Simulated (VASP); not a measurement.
Crystal: Li2H6PtO6.

```
Li H Pt O
1.0
     5.55467    0.00000    0.00000
    -2.77733    4.81048    0.00000
     0.00000    0.00000    4.52438
Li H Pt O
2 6 1 6
Direct
  0.66667 0.33333 0.00000
  0.33333 0.66667 0.00000
  0.30244 0.30244 0.43832
  0.69756 0.69756 0.56168
  0.69756 0.00000 0.43832
  0.30244 0.00000 0.56168
  0.00000 0.69756 0.43832
  0.00000 0.30244 0.56168
  0.00000 0.00000 0.00000
  0.31986 0.31986 0.22353
  0.68014 0.68014 0.77647
  0.68014 0.00000 0.22353
  0.31986 0.00000 0.77647
  0.00000 0.68014 0.22353
  0.00000 0.31986 0.77647
```

The cell comes from a database or a generator and needn't be the stable form of this composition.

Base run:

```yaml
Program: VASP 6.6.1
Functional: r2SCAN
Potentials_or_basis: VASP PAW PBE potentials, release 64 (Li_sv, H, Pt, O)
Cutoff: 520 eV
k_mesh: 4 × 4 × 5
Occupations: fermi-dirac, width 0.02 eV
Spin: no spin polarisation
```

Its results: band gap on the k mesh 2.94 eV, indirect (least direct gap 3.06 eV); largest force 0.399 eV/Å.

Q: The run is repeated on the same cell with these changes: functional from r2SCAN to PBE. What comes out?

A: Band gap on the k mesh 2.55 eV, indirect (least direct gap 2.67 eV); largest force 0.120 eV/Å.

r2SCAN gives the wider gap, since meta-GGAs in the generalised Kohn-Sham scheme recover part of the derivative discontinuity.

Caveats: spin-orbit coupling is left out, which moves the levels of the heavy elements; an odd mesh through Γ misses points on the zone boundary, where band edges often lie; the PAW data sets were made with another functional, which shifts forces and pressure a little (some runs).

Timing: of two timed runs behind this (inputs of 15 atoms), the shorter took 83 s of wall time and the longer 4 min, on one MPI rank of Intel Xeon 6975P-C (Granite Rapids). Launch command: `mpirun -np 1 vasp_std > vasp.out`. The hosts were shared with other jobs.
